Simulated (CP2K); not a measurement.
# BiTeBr (P3m1) in CP2K: further runs

One crystal, BiTeBr, is run at these levels: r2SCAN, TB-mBJ; tasks: band structure.

Program: CP2K 2026.2. These are calculated values, not measurements. Logs are shortened: lines on timing, memory, paths and dates and some standing lists are left out, and cuts for length are marked.

**Measured values to compare with.**

From “Strongly spin-orbit coupled two-dimensional electron gas emerging near the surface of polar semiconductors”, 2012, arxiv:1212.1552, for a bulk crystal of BiTeBr: band gap 0.6 eV (optical).

The runs below are set against these values where they give the same quantity.

**1. Starting point**

It takes space group P3m1 (No. 156, trigonal). The conventional cell has a = 4.310 Å, b = 4.310 Å, c = 6.808 Å, α = 90.00°, β = 90.00°, γ = 120.00°. Bi (site symmetry 3m) is surrounded by 3 Te at 3.03 Å and 3 Br at 3.11 Å. Te (site symmetry 3m) has 3 Bi at 3.03 Å as nearest neighbours. Br (site symmetry 3m) is surrounded by 3 Bi at 3.11 Å.

The cell is a database's computed one.

**2. Band structure, r2SCAN**

The input, bitebr_bands.inp:

```
&GLOBAL
  PROJECT bitebr_bands
  RUN_TYPE ENERGY_FORCE
  PRINT_LEVEL LOW
&END GLOBAL
&FORCE_EVAL
  METHOD QS
  STRESS_TENSOR ANALYTICAL
  &DFT
    BASIS_SET_FILE_NAME BASIS_MOLOPT_UZH
    POTENTIAL_FILE_NAME POTENTIAL_UZH
    &MGRID
      CUTOFF 675
      REL_CUTOFF 60
      NGRIDS 5
    &END MGRID
    &QS
      METHOD GPW
      EPS_DEFAULT 1.0E-9
    &END QS
    &KPOINTS
      SCHEME MONKHORST-PACK 7 7 4
      GAMMA_CENTERED T
      SYMMETRY T
      SYMMETRY_BACKEND SPGLIB
    &END KPOINTS
    &SCF
      SCF_GUESS ATOMIC
      EPS_SCF 1.0E-6
      MAX_SCF 100
      ADDED_MOS 12
      CHOLESKY OFF
      EPS_EIGVAL 1.0E-7
      &DIAGONALIZATION ON
        ALGORITHM STANDARD
      &END DIAGONALIZATION
      &MIXING ON
        METHOD BROYDEN_MIXING
        ALPHA 0.4
        BETA 1.5
        NBUFFER 8
      &END MIXING
      &SMEAR ON
        METHOD FERMI_DIRAC
        ELECTRONIC_TEMPERATURE 300.56
      &END SMEAR
    &END SCF
    &XC
      &XC_FUNCTIONAL
        &MGGA_X_R2SCAN
        &END MGGA_X_R2SCAN
        &MGGA_C_R2SCAN
        &END MGGA_C_R2SCAN
      &END XC_FUNCTIONAL
    &END XC
    &PRINT
      &KPOINTS ON
      &END KPOINTS
      &MULLIKEN ON
      &END MULLIKEN
      &MO ON
        ENERGIES T
        OCCUPATION_NUMBERS T
        &EACH
          QS_SCF 0
        &END EACH
        ADD_LAST NUMERIC
      &END MO
      &BAND_STRUCTURE
        FILE_NAME bands.bs
        ADDED_MOS 6
        &KPOINT_SET
          UNITS B_VECTOR
          NPOINTS 6
          SPECIAL_POINT GAMMA 0.00000000 0.00000000 0.00000000
          SPECIAL_POINT M 0.50000000 0.00000000 0.00000000
          SPECIAL_POINT K 0.33333333 0.33333333 0.00000000
          SPECIAL_POINT GAMMA 0.00000000 0.00000000 0.00000000
          SPECIAL_POINT A 0.00000000 0.00000000 0.50000000
          SPECIAL_POINT L 0.50000000 0.00000000 0.50000000
          SPECIAL_POINT H 0.33333333 0.33333333 0.50000000
          SPECIAL_POINT A 0.00000000 0.00000000 0.50000000
        &END KPOINT_SET
        &KPOINT_SET
          UNITS B_VECTOR
          NPOINTS 6
          SPECIAL_POINT L 0.50000000 0.00000000 0.50000000
          SPECIAL_POINT M 0.50000000 0.00000000 0.00000000
        &END KPOINT_SET
        &KPOINT_SET
          UNITS B_VECTOR
          NPOINTS 6
          SPECIAL_POINT K 0.33333333 0.33333333 0.00000000
          SPECIAL_POINT H 0.33333333 0.33333333 0.50000000
        &END KPOINT_SET
      &END BAND_STRUCTURE
    &END PRINT
  &END DFT
  &SUBSYS
    &CELL
      ABC 4.3096251506 4.3096251506 6.8077732200
      ALPHA_BETA_GAMMA 90.0000000000 90.0000000000 120.0000000001
      PERIODIC XYZ
    &END CELL
    &COORD
      Bi  0.0000000000 0.0000000000 0.0418538494
      Te  -0.0000000002 2.4881632409 1.7763658138
      Br  2.1548125755 1.2440816203 4.9895535569
    &END COORD
    &KIND Bi
      BASIS_SET TZVP-MOLOPT-SCAN-GTH-q5
      POTENTIAL GTH-SCAN-q5
    &END KIND
    &KIND Te
      BASIS_SET TZVP-MOLOPT-SCAN-GTH-q6
      POTENTIAL GTH-SCAN-q6
    &END KIND
    &KIND Br
      BASIS_SET TZVP-MOLOPT-SCAN-GTH-q7
      POTENTIAL GTH-SCAN-q7
    &END KIND
    &PRINT
      &ATOMIC_COORDINATES ON
      &END ATOMIC_COORDINATES
      &CELL ON
      &END CELL
    &END PRINT
  &END SUBSYS
  &PRINT
    &FORCES ON
    &END FORCES
    &STRESS_TENSOR ON
    &END STRESS_TENSOR
  &END PRINT
&END FORCE_EVAL
```

Potentials or basis: POTENTIAL_UZH Bi GTH-SCAN-q5, Te GTH-SCAN-q6, Br GTH-SCAN-q7; TZVP-MOLOPT-SCAN-GTH basis.

Run with:

```sh
OMP_NUM_THREADS=1 cp2k.psmp -i bitebr_bands.inp -o bitebr_bands.out
```

bitebr_bands.out:

```text

 CP2K| version string:                                       CP2K version 2026.2
 CP2K| Input file name                                          bitebr_bands.inp

 GLOBAL| Force Environment number                                              1
 GLOBAL| Basis set file name                                    BASIS_MOLOPT_UZH
 GLOBAL| Potential file name                                       POTENTIAL_UZH
 GLOBAL| MM Potential file name                                     MM_POTENTIAL
 GLOBAL| Coordinate file name                                      __STD_INPUT__
 GLOBAL| Method name                                                        CP2K
 GLOBAL| Project name                                               bitebr_bands
 GLOBAL| Run type                                                   ENERGY_FORCE
 GLOBAL| FFT library                                                       FFTW3
[... 5 lines left out ...]
 GLOBAL| Global print level                                                  LOW
 GLOBAL| Total number of message passing processes                             1
 GLOBAL| Number of threads for this process                                    1
 GLOBAL| CPU model name                                                  UNKNOWN

 CELL| Volume [angstrom^3]:                                           109.500148
 CELL| Vector a [angstrom]:       4.310     0.000     0.000   |a| =     4.309625
 CELL| Vector b [angstrom]:      -2.155     3.732     0.000   |b| =     4.309625
 CELL| Vector c [angstrom]:       0.000     0.000     6.808   |c| =     6.807773
 CELL| Angle (b,c), alpha [degree]:                                    90.000000
 CELL| Angle (a,c), beta  [degree]:                                    90.000000
 CELL| Angle (a,b), gamma [degree]:                                   120.000000
 CELL| Numerically orthorhombic:                                              NO
 CELL| Periodicity                                                           XYZ

 CELL_REF| Volume [angstrom^3]:                                       109.500148
 CELL_REF| Vector a [angstrom     4.310     0.000     0.000   |a| =     4.309625
 CELL_REF| Vector b [angstrom    -2.155     3.732     0.000   |b| =     4.309625
 CELL_REF| Vector c [angstrom     0.000     0.000     6.808   |c| =     6.807773
 CELL_REF| Angle (b,c), alpha [degree]:                                90.000000
 CELL_REF| Angle (a,c), beta  [degree]:                                90.000000
 CELL_REF| Angle (a,b), gamma [degree]:                               120.000000
 CELL_REF| Numerically orthorhombic:                                          NO
 CELL_REF| Periodicity                                                       XYZ
[... 9 lines left out ...]
 TOTAL NUMBERS AND MAXIMUM NUMBERS

  Total number of            - Atomic kinds:                                   3
                             - Atoms:                                          3
                             - Shell sets:                                     3
                             - Shells:                                        21
                             - Primitive Cartesian functions:                 13
                             - Cartesian basis functions:                     54
                             - Spherical basis functions:                     51

  Maximum angular momentum of- Orbital basis functions:                        2
                             - Local part of the GTH pseudopotential:          0
                             - Non-local part of the GTH pseudopotential:      4

 MODULE QUICKSTEP: ATOMIC COORDINATES IN ANGSTROM

   Atom Kind Element         X             Y             Z       Z(eff)     Mass
      1    1 Bi   83      0.000000      0.000000      0.041854   5.0000 208.9804
      2    2 Te   52     -0.000000      2.488163      1.776366   6.0000 127.6000
      3    3 Br   35      2.154813      1.244082      4.989554   7.0000  79.9040

 SCF PARAMETERS         Density guess:                                    ATOMIC
                        --------------------------------------------------------
                        max_scf:                                             100
                        max_scf_history:                                       0
                        max_diis:                                              4
[... 5 lines left out ...]
                        --------------------------------------------------------
                        level_shift [a.u.]:                             0.000000
                        added MOs                                        12    0
                        --------------------------------------------------------
                        Mixing method:                            BROYDEN_MIXING
                                                charge density mixing in g-space
[... 59 lines left out ...]

 SCF WAVEFUNCTION OPTIMIZATION

  Step     Update method      Time    Convergence         Total energy    Change
  ------------------------------------------------------------------------------
     1 NoMix/Diag. 0.40E+00    1.7     0.57930043       -27.2203878514 -2.72E+01
     2 Broy./Diag. 0.40E+00    2.5     0.02992779       -27.0041911811  2.16E-01
     3 Broy./Diag. 0.40E+00    2.5     0.09052620       -27.1657039734 -1.62E-01
     4 Broy./Diag. 0.40E+00    2.5     0.02434148       -27.3600338545 -1.94E-01
     5 Broy./Diag. 0.40E+00    2.5     0.02331031       -27.2313329257  1.29E-01
     6 Broy./Diag. 0.40E+00    2.5     0.00533219       -27.2248388123  6.49E-03
     7 Broy./Diag. 0.40E+00    2.5     0.00627508       -27.2131979892  1.16E-02
     8 Broy./Diag. 0.40E+00    2.5     0.00372778       -27.2220055477 -8.81E-03
     9 Broy./Diag. 0.40E+00    2.5     0.00158238       -27.2174802063  4.53E-03
    10 Broy./Diag. 0.40E+00    2.5     0.00138681       -27.2230206042 -5.54E-03
    11 Broy./Diag. 0.40E+00    2.5     0.00026760       -27.2239320760 -9.11E-04
    12 Broy./Diag. 0.40E+00    2.5     0.00027214       -27.2248683889 -9.36E-04
    13 Broy./Diag. 0.40E+00    2.5     0.00004512       -27.2245622506  3.06E-04
    14 Broy./Diag. 0.40E+00    2.5     0.00005045       -27.2242177245  3.45E-04
    15 Broy./Diag. 0.40E+00    2.5     0.00001541       -27.2242274406 -9.72E-06
    16 Broy./Diag. 0.40E+00    2.5     0.00001375       -27.2242546856 -2.72E-05
    17 Broy./Diag. 0.40E+00    2.5     0.00000880       -27.2242666551 -1.20E-05
    18 Broy./Diag. 0.40E+00    2.5     0.00000489       -27.2242648869  1.77E-06
    19 Broy./Diag. 0.40E+00    2.5     0.00000531       -27.2242731204 -8.23E-06
    20 Broy./Diag. 0.40E+00    2.5     0.00000073       -27.2242680122  5.11E-06

  *** SCF run converged in    20 steps ***

  Electronic density on regular grids:        -17.9999999998        0.0000000002
  Core density on regular grids:               17.9999999558       -0.0000000442
  Total charge density on r-space grids:       -0.0000000440
  Total charge density g-space grids:          -0.0000000440

  Overlap energy of the core charge distribution:               0.00000000015630
  Self energy of the core charge distribution:                -57.16266967603601
  Core Hamiltonian energy:                                     12.05737491056987
  Hartree energy:                                              23.64859417823526
  Exchange-correlation energy:                                 -5.76756742515413
  Electronic entropic energy:                                  -0.00000000000013
  Fermi energy:                                                 0.09347311958743

  Total energy:                                               -27.22426801222884
  Total energy (extrapolated to T->0):                        -27.22426801222877

 MO| EIGENVALUES AND OCCUPATION NUMBERS FOR K POINT 1
 MO|
 MO|  Index      Eigenvalue [a.u.]        Eigenvalue [eV]             Occupation
 MO|      1              -0.462406             -12.582710               2.000000
 MO|      2              -0.332042              -9.035309               2.000000
 MO|      3              -0.290509              -7.905157               2.000000
 MO|      4              -0.078970              -2.148886               2.000000
 MO|      5              -0.051301              -1.395963               2.000000
 MO|      6              -0.033618              -0.914805               2.000000
[... 377 lines left out ...]
 MO|     20               0.593949              16.162178               0.000000
 MO|     21               0.640963              17.441486               0.000000
 MO| Sum:                                                              18.000000
 MO| E(Fermi):            0.093473 a.u.          2.543533 eV
 MO| Band gap:            0.123716 a.u.          3.366495 eV

 [... the levels of further k-points ...]

 !-----------------------------------------------------------------------------!
                     Mulliken Population Analysis

 #  Atom  Element  Kind  Atomic population                           Net charge
       1     Bi       1          4.357428                              0.642572
       2     Te       2          6.217280                             -0.217280
       3     Br       3          7.425292                             -0.425292
 # Total charge                             18.000000                  0.000000

 !-----------------------------------------------------------------------------!

 KPOINTS| Band Structure Calculation
 KPOINTS| Number of k-point sets                                               3
 KPOINTS| Number of added MOs/bands                                            6
 KPOINTS| Number of k-points in set    1                                      43
 KPOINTS| In units of b-vector [2pi/Bohr]
 KPOINTS| Special point     1       GAMMA     0.000000     0.000000     0.000000
 KPOINTS| Special point     2           M     0.500000     0.000000     0.000000
 KPOINTS| Special point     3           K     0.333333     0.333333     0.000000
 KPOINTS| Special point     4       GAMMA     0.000000     0.000000     0.000000
 KPOINTS| Special point     5           A     0.000000     0.000000     0.500000
 KPOINTS| Special point     6           L     0.500000     0.000000     0.500000
 KPOINTS| Special point     7           H     0.333333     0.333333     0.500000
 KPOINTS| Special point     8           A     0.000000     0.000000     0.500000
 KPOINTS| Number of k-points in set    2                                       7
 KPOINTS| In units of b-vector [2pi/Bohr]
 KPOINTS| Special point     1           L     0.500000     0.000000     0.500000
 KPOINTS| Special point     2           M     0.500000     0.000000     0.000000
 KPOINTS| Number of k-points in set    3                                       7
 KPOINTS| In units of b-vector [2pi/Bohr]
 KPOINTS| Special point     1           K     0.333333     0.333333     0.000000
 KPOINTS| Special point     2           H     0.333333     0.333333     0.500000

 ENERGY| Total FORCE_EVAL ( QS ) energy [hartree]            -27.224269638515121

 FORCES| Atomic forces [hartree/bohr]
 FORCES|   Atom     x               y               z               |f|
 FORCES|      1  7.27773103E-09  3.29614202E-07  9.54284797E-04   9.54284853E-04
 FORCES|      2 -3.90262993E-09 -3.12975097E-07 -1.57271274E-03   1.57271277E-03
 FORCES|      3 -3.31970619E-09 -1.66728764E-08  6.25909998E-04   6.25909998E-04
 FORCES| Sum     5.53949045E-11 -3.37715800E-11  7.48205868E-06
 FORCES| Total atomic force                                       7.48205868E-06

 STRESS| Analytical stress tensor [bar]
 STRESS|                        x                   y                   z
 STRESS|      x       -5.09590328387E+03  -1.62670070430E-03   1.68886171810E-04
 STRESS|      y       -1.62670070430E-03  -5.09466672551E+03  -4.48184046804E-01
 STRESS|      z        1.68886171810E-04  -4.48184046804E-01  -4.57624513995E+03
 STRESS| 1/3 Trace                                            -4.92227171644E+03
 STRESS| Determinant                                          -1.18808149914E+11

 STRESS| Eigenvectors and eigenvalues of the analytical stress tensor [bar]
 STRESS|                        1                   2                   3
 STRESS| Eigenvalues  -5.09590328601E+03  -5.09466711083E+03  -4.57624475248E+03
 STRESS|      x           0.999999134725     -0.001315503415      0.000000327700
 STRESS|      y           0.001315503207      0.999998761031     -0.000864515594
 STRESS|      z           0.000000809574      0.000864515277      0.999999626306
```

Run time: 59 s. Hardware: 1 thread of Arm Neoverse V1, shared host; peak memory 0.55 GiB.

Results:

| Quantity | Value |
| --- | --- |
| Free energy | -740.8101 eV |
| Pressure | -0.5 GPa |
| Largest force | 0.081 eV/Å |
| Band gap on the k mesh | 1.50 eV, direct |
| Band gap along the path | 1.48 eV, indirect (least direct gap 1.50 eV) |
| Mulliken charges | Bi +0.64; Te -0.22; Br -0.43 e |

Forces in eV/Å, atoms in the order of the input:
```
Bi   0.000  0.000  0.049
Te   0.000  0.000 -0.081
Br   0.000  0.000  0.032
```

Levels at the corners of the path, in eV from the valence-band top:
| point | band 6 | band 7 | band 8 | band 9 | band 10 | band 11 | band 12 | band 13 |
| --- | --- | --- | --- | --- | --- | --- | --- | --- |
| Γ | -1.96 | -0.76 | -0.76 | -0.75 | 1.85 | 2.55 | 2.55 | 7.77 |
| M | -2.90 | -2.07 | -1.19 | -0.69 | 2.22 | 3.23 | 4.25 | 6.73 |
| K | -3.33 | -2.25 | -1.82 | -1.05 | 3.51 | 4.21 | 4.23 | 8.71 |
| Γ | -1.96 | -0.76 | -0.76 | -0.75 | 1.85 | 2.55 | 2.55 | 7.77 |
| A | -1.97 | -0.69 | -0.69 | -0.02 | 1.48 | 2.36 | 2.36 | 8.07 |
| L | -2.73 | -1.56 | -1.48 | -1.23 | 2.85 | 3.21 | 3.66 | 7.22 |
| H | -3.63 | -1.47 | -1.00 | -0.49 | 2.51 | 3.39 | 3.81 | 9.26 |
| A | -1.97 | -0.69 | -0.69 | -0.02 | 1.48 | 2.36 | 2.36 | 8.07 |
| L | -2.73 | -1.56 | -1.48 | -1.23 | 2.85 | 3.21 | 3.66 | 7.22 |
| M | -2.90 | -2.07 | -1.19 | -0.69 | 2.22 | 3.23 | 4.25 | 6.73 |
| K | -3.33 | -2.25 | -1.82 | -1.05 | 3.51 | 4.21 | 4.23 | 8.71 |
| H | -3.63 | -1.47 | -1.00 | -0.49 | 2.51 | 3.39 | 3.81 | 9.26 |

Caveat: Mulliken charges move with the basis; spin-orbit coupling is left out, which as a rule narrows the gap of such compounds by several tenths of an eV; the basis of atomic orbitals isn't converged, which shifts pressures, moduli and gaps.

[end of part 1 of 2]
